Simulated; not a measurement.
Ag:

```
CELL_PARAMETERS angstrom
2.93000 0.00000 0.00000
-1.46500 2.53745 0.00000
0.00000 0.00000 4.79000
ATOMIC_POSITIONS crystal
Ag 0.66667 0.33333 0.75000
Ag 0.33333 0.66667 0.25000
```

This isn't the form of Ag at room conditions, which is fcc.

Base run:

* Program: an electronic-structure code
* Functional: r2SCAN
* Potentials or basis: all-electron LAPW, scalar-relativistic
* Cutoff: 233 eV
* Density cutoff: 931 eV
* Basis error allowed: 0.001 eV/atom
* k mesh: 10 × 10 × 6
* Occupations: fermi-dirac, width 0.05 eV
* Spin: no spin polarisation

Its results: pressure -2.4 GPa.

The run is repeated on the same cell with these changes: functional from r2SCAN to PBEsol; k mesh from 10 × 10 × 6 to 8 × 8 × 4. What comes out?

Pressure -6.0 GPa.

Several settings changed at once, so the effect can't be laid on one alone.

Caveats: the k mesh is thin for a metal, which can move the energy by tens of meV per atom (some runs).

Not every run made on this cell is shown here.

Wall-clock times with 2 atoms in the input: r2SCAN band structure, 18 s on one thread of Arm Neoverse V1; PBEsol band structure, 22 s on one thread of Intel Xeon at 2.5 GHz (Skylake/Cascade Lake). This isn't a like-for-like benchmark. The hosts were shared, so the times are rough. The program was a development build.
